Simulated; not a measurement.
A run of the program:

The input input.yaml:

```yaml
crystal:
  lattice:
    - [2.9329758316, 0.0, 0.0]
    - [1.1360450753, 7.2714389683, 0.0]
    - [1.2852847773, -0.0014234636, 7.3028941829]
  atoms:
    - { symbol: V, position: [0.332901, 0.818868, 0.481425], spin: 2.0 }
    - { symbol: V, position: [0.826388, 0.518521, 0.819471], spin: 2.0 }
    - { symbol: V, position: [0.173612, 0.481479, 0.180529], spin: 2.0 }
    - { symbol: V, position: [0.667099, 0.181132, 0.518575], spin: 2.0 }
    - { symbol: O, position: [0.214812, 0.63417, 0.94617] }
    - { symbol: O, position: [0.824, 0.946111, 0.366333] }
    - { symbol: O, position: [0.785188, 0.36583, 0.05383] }
    - { symbol: O, position: [0.176, 0.053889, 0.633667] }
    - { symbol: O, position: [0.130016, 0.296224, 0.380501] }
    - { symbol: O, position: [0.518604, 0.621017, 0.293706] }
    - { symbol: O, position: [0.481396, 0.378983, 0.706294] }
    - { symbol: O, position: [0.869984, 0.703776, 0.619499] }
hamiltonian:
  xc: rpbe
  pseudopotentials: { kind: paw }
  dispersion: d3bj
magnetization:
  spin_polarized: true
kpoints:
  mp_grid: { grid: [9, 4, 4] }
scf:
  occupations: { method: fermi_dirac, width: 0.05 }
output:
  forces: true
  stress: true
relax:
  f_tol: 0.01
  max_steps: 40
  cell: { stress_tol: 0.05 }
```

Potentials or basis: built-in PAW.

The run is started by

```sh
$ dft run input.yaml --threads 4 --pin off --max-ram 11264MiB --backend cpu --events-out ev --progress --plain --runs-dir out
```

Hardware: 4 threads of Intel(R) Xeon(R) Processor @ 2.50GHz (Skylake/Cascade Lake), with other jobs on the host.

Q: Estimate the wall time of this run.

A: Wall time 24 min on 4 threads of Intel(R) Xeon(R) Processor @ 2.50GHz (Skylake/Cascade Lake) (shared host), peak memory 1.4 GiB. Counts: scf iterations 294, plane waves 2601, k points 74, bands 66, ion steps 23.
